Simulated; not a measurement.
# Ni3Te2: properties at the relaxed cell

This session takes Ni3Te2 and sets out to compare with the cell as listed.

Computed with an electronic-structure code (DFT PBE, scalar-relativistic, plane waves, PAW, unless a step's input says otherwise).

### 1 The system as given

Symmetry: P2_1/m, No. 11, monoclinic system. Conventional cell: a = 6.129 Å, b = 3.818 Å, c = 7.574 Å, α = 90.00°, β = 91.44°, γ = 90.00°. Around Ni (site symmetry m) lie 4 Ni at 2.60 to 2.64 Å and 5 Te at 2.61 to 2.70 Å. Ni (site symmetry m) is surrounded by 4 Te at 2.51 to 2.58 Å and 5 Ni at 2.61 to 2.68 Å. Ni (site symmetry m) has 4 Te at 2.55 to 2.63 Å and 7 Ni at 2.60 to 2.73 Å as nearest neighbours. Te (site symmetry m) is surrounded by 7 Ni at 2.56 to 2.70 Å. Te (site symmetry m) has 6 Ni at 2.51 to 2.66 Å as nearest neighbours.

As a file:

```cif
data_structure
_symmetry_space_group_name_H-M 'P2_1/m'
_symmetry_Int_Tables_number 11
_cell_length_a 6.1294
_cell_length_b 3.8185
_cell_length_c 7.5744
_cell_angle_alpha 90.000
_cell_angle_beta 91.442
_cell_angle_gamma 90.000
_cell_volume 177.22
loop_
_atom_site_label
_atom_site_type_symbol
_atom_site_symmetry_multiplicity
_atom_site_Wyckoff_symbol
_atom_site_fract_x
_atom_site_fract_y
_atom_site_fract_z
_atom_site_occupancy
Ni1 Ni 2 e 0.28838 0.75000 0.63469 1
Ni2 Ni 2 e 0.99289 0.75000 0.87595 1
Ni3 Ni 2 e 0.00908 0.75000 0.37137 1
Te1 Te 2 e 0.71260 0.75000 0.61691 1
Te2 Te 2 e 0.72282 0.75000 0.12047 1
```

It is the result of an earlier relaxation at this level (volume 17.72 Å³/atom; gap on the mesh: none (metal)).

### 2 The cell as listed, for comparison

input.yaml reads:

```yaml
crystal:
  lattice:
    - [6.0883, 0.0, 0.0]
    - [0.0, 3.7934, 0.0]
    - [-0.1524750699, 0.0, 7.5366577867]
  atoms:
    - { symbol: Ni, position: [0.298, 0.75, 0.633] }
    - { symbol: Ni, position: [0.702, 0.25, 0.367] }
    - { symbol: Ni, position: [0.992, 0.75, 0.873] }
    - { symbol: Ni, position: [0.008, 0.25, 0.127] }
    - { symbol: Ni, position: [0.007, 0.75, 0.373] }
    - { symbol: Ni, position: [0.993, 0.25, 0.627] }
    - { symbol: Te, position: [0.7126, 0.75, 0.6212] }
    - { symbol: Te, position: [0.2874, 0.25, 0.3788] }
    - { symbol: Te, position: [0.7158, 0.75, 0.1181] }
    - { symbol: Te, position: [0.2842, 0.25, 0.8819] }
basis:
  ecutwfc: 420
kpoints:
  mp_grid: { grid: [6, 10, 6] }
hamiltonian:
  xc: pbe
scf:
  occupations: { method: gaussian, width: 0.1 }
output:
  forces: true
  stress: true
  eigenvalues: true
  populations: true
```

Started as:

```sh
> dft run input.yaml --threads 8 --pin off --max-ram 22528MiB --backend cpu --events-out ev --progress --plain --runs-dir out
```

Log, shortened:

```text
Warning: RAYON_NUM_THREADS=8 ignored (pool sized by the plan → 8); use --threads N
[...]
Pseudopotentials: kind: paw
Pseudopotential: Ni, paw, valence charge 18, recommended cutoff 420 eV (normal), Ni.paw
Pseudopotential: Te, paw, valence charge 16, recommended cutoff 420 eV (normal), Te.paw
Functional definition: PBE
[...]
Crystal: 10 atoms, lattice volume = 174.062 Å³
Basis set: ecut = 420 eV, 3401 PW (Γ), exchange–correlation on 90×54×108 points (8 copies of the dense FFT grid, shifted against one another)
Bands: 104, of which v1, the nominal top of the filled ones, is band 86 counted from 1 (85 counted from 0)
Symmetry: 4 space group operations
Space group: P21/m (ITA 11), of the structure as read, at distance tolerance 5.6e-5 Å
k-points: 120 of 360
[...]
SCF iter   1: F=—  HF=-62959.770101 eV  |F-HF|=—  |Δ(HF+E_count)|=         —  Δρ=7.18e-3  dr2=7.99e-2  ethr=1.77e-3  ⟨swp⟩=5.0  Hψ=43593  notcnv=0  defer=405
[...]
SCF iter  10: F=-62959.765796 eV  HF=-62959.765796 eV  |F-HF|=1.51e-8  |Δ(HF+E_count)|=   2.44e-9  Δρ=3.24e-6  dr2=1.68e-8  ethr=5.81e-11  ⟨swp⟩=9.3  Hψ=52816  notcnv=0
[...]
SCF converged after 10 iterations
Free energy (F): -62959.765796 eV
[...]
E sigma→0 (E₀):  -62959.743923 eV
Entropy (-TS):   -0.043747 eV (-4.375 meV/atom)
Fermi energy:    14.515557 eV
[...]
--- Forces (eV/Å), atoms counted from 1 ---
  atom   1  Ni    -0.26300166    -0.00000000     0.09588219
  atom   2  Ni     0.26300166     0.00000000    -0.09588219
  atom   3  Ni     0.12515222     0.00000000     0.18796750
  atom   4  Ni    -0.12515222    -0.00000000    -0.18796750
  atom   5  Ni    -0.08374386    -0.00000000    -0.03203640
  atom   6  Ni     0.08374386     0.00000000     0.03203640
  atom   7  Te     0.07991221    -0.00000000    -0.14849134
  atom   8  Te    -0.07991221     0.00000000     0.14849134
[...]
--- Stress (GPa, compression-positive) ---
        1.101357      -0.000000       0.002275
       -0.000000       0.686628      -0.000000
        0.002275      -0.000000       0.527778
  P = ⅓ Tr σ = 0.7719 GPa (7.719 kbar)
--- Band table (eV; the first three rows and the last of 120) ---
[...]
--- Löwdin populations: 10 sites ---
  site symbol       q [e]
     0     Ni     17.6958
     1     Ni     17.6958
     2     Ni     17.6581
     3     Ni     17.6581
     4     Ni     17.6706
     5     Ni     17.6706
     6     Te     16.0361
     7     Te     16.0361
     8     Te     16.0849
     9     Te     16.0849
  spilling = 0.009936 (of n_electrons = 172.000000)
```

It took 18 s on 8 threads of an x86-64 CPU, shared host; peak memory 2 GiB.

Site by site:

| atom | Löwdin electrons |
| --- | --- |
| Ni1 | 17.70 |
| Ni2 | 17.70 |
| Ni3 | 17.66 |
| Ni4 | 17.66 |
| Ni5 | 17.67 |
| Ni6 | 17.67 |
| Te7 | 16.04 |
| Te8 | 16.04 |
| Te9 | 16.09 |
| Te10 | 16.09 |

The Löwdin counts miss 1.71 of the 172 electrons, which the atomic orbitals do not span, so they are no charges.

### 3 Atoms relaxed in the listed cell

input.yaml, as its differences from that of step 2:

```diff
@@ -28,2 +28,5 @@
   eigenvalues: true
-  populations: true
+relax:
+  adjacent_minimum: "off"
+  f_tol: 0.01
+  max_steps: 40
```

Started as:

```sh
> dft run input.yaml --threads 8 --pin off --max-ram 22528MiB --backend cpu --events-out ev --progress --plain --runs-dir out
```

Log, shortened:

```text
[...]
relax step   4: F+E_penalty+E_count = -62959.79539896 eV  Δ(F+E_penalty+E_count) = -8.546e-4 eV  max|allowed force component| = 7.779e-3 eV/Å  Δτ_max = 0.0099 Å  (8 SCF iters, accepted)
SCF converged after 8 iterations
Free energy (F): -62959.795399 eV
[...]
E sigma→0 (E₀):  -62959.774375 eV
Entropy (-TS):   -0.042048 eV (-4.205 meV/atom)
Fermi energy:    14.513274 eV
[...]
--- Forces (eV/Å), atoms counted from 1 ---
  atom   1  Ni     0.00355546    -0.00000000    -0.00196174
  atom   2  Ni    -0.00355546     0.00000000     0.00196174
  atom   3  Ni    -0.00048419     0.00000000     0.00777916
  atom   4  Ni     0.00048419    -0.00000000    -0.00777916
  atom   5  Ni     0.00664689    -0.00000000    -0.00700080
  atom   6  Ni    -0.00664689     0.00000000     0.00700080
  atom   7  Te    -0.00735980    -0.00000000     0.00474280
[...]
--- Relaxed structure (4 steps of the walk, 4 accepted, 0 SCFs on fresh bases) ---
  F+E_penalty+E_count = -62959.79539896 eV   max|allowed force component| = 7.779e-3 eV/Å
  atoms:
    - { symbol: Ni, position: [0.28941901752694976, 0.7500000000000001, 0.6350840038112053] }
    - { symbol: Ni, position: [0.7105809824730501, 0.25, 0.36491599618879456] }
    - { symbol: Ni, position: [0.9929020599141063, 0.7500000000000001, 0.8765916459839871] }
    - { symbol: Ni, position: [0.007097940085893498, 0.25, 0.1234083540160129] }
    - { symbol: Ni, position: [0.008457957241963717, 0.7500000000000001, 0.37056210571635373] }
    - { symbol: Ni, position: [0.9915420427580361, 0.25, 0.6294378942836462] }
    - { symbol: Te, position: [0.7123098761114225, 0.7500000000000001, 0.6180733559986759] }
    - { symbol: Te, position: [0.2876901238885776, 0.25, 0.38192664400132403] }
    - { symbol: Te, position: [0.7187084923279107, 0.7500000000000001, 0.1198623541410109] }
    - { symbol: Te, position: [0.2812915076720892, 0.25, 0.880137645858989] }
```

Run time: 48 s. Hardware: 8 threads of an x86-64 CPU, shared host; peak memory 2.1 GiB.

### 4 Results

| quantity | value |
| --- | --- |
| listed cell | 4.4 meV/atom above the relaxed cell, 0.8 GPa, gap none (metal) |
| listed cell, atoms relaxed | 1.4 meV/atom above the relaxed cell, 1.4 GPa, gap none (metal) |

What this shows: Held at the listed cell, the crystal is under 1.4 GPa and lies 1.4 meV/atom higher. The runs treat Te without spin-orbit coupling. The final runs have no spin polarisation, so no magnetic state was tried and one may lie lower.
